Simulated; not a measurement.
## Equilibrium volume of AlRh by functional

```
Al Rh
1.0
     2.97732    0.00000    0.00000
     0.00000    2.97732    0.00000
     0.00000    0.00000    2.97732
Al Rh
1 1
Cartesian
  0.0000 0.0000 0.0000
  1.4887 1.4887 1.4887
```

Structure from Materials Project entry mp-364 (possibly hypothetical), not relaxed further.

All-electron LAPW, scalar-relativistic.

Numerical set-up: a Γ-centred 11×11×11 k mesh, Fermi–Dirac smearing of 0.03 eV, basis error target 0.5 meV/atom, no spin polarisation.

With r²SCAN, a Birch–Murnaghan fit over five volumes gives V0 = 13.22 Å³/atom, B0 = 213.1 GPa and B0′ = 4.48. At the listed cell (13.20 Å³/atom) the functionals give these pressures:

| functional | P (GPa) |
| --- | --- |
| r²SCAN | 0.34 |
| LDA | -6.00 |
| PBEsol | -1.02 |
| PBE | 5.03 |

Problem. Taking the stiffness at this cell, B = B0 + B0′P = 214.6 GPa, to hold for all functionals, estimate each one's zero-pressure volume for this shape.

Solution. Murnaghan's form from the cell, V0 = V (1 − B0′P/B)^(−1/B0′), gives LDA 12.85, PBEsol 13.13, PBE 13.53 Å³/atom, against 13.22 for r²SCAN; in length, LDA -0.9 %, PBEsol -0.2 %, PBE +0.8 % from r²SCAN. Each functional's own stiffness differs, by 20 to 30 % at times, and the shifts of volume are uncertain by as much.

Cost: 8 timed runs behind this (inputs of 2 atoms) took 13 to 19 s of wall time each (median 14 s), on one thread (processor not recorded). Launch command: `dft run input.yaml --threads 1 --pin off --max-ram 2048MiB --backend cpu --events-out ev --progress --plain --runs-dir out`. The program was a development build.
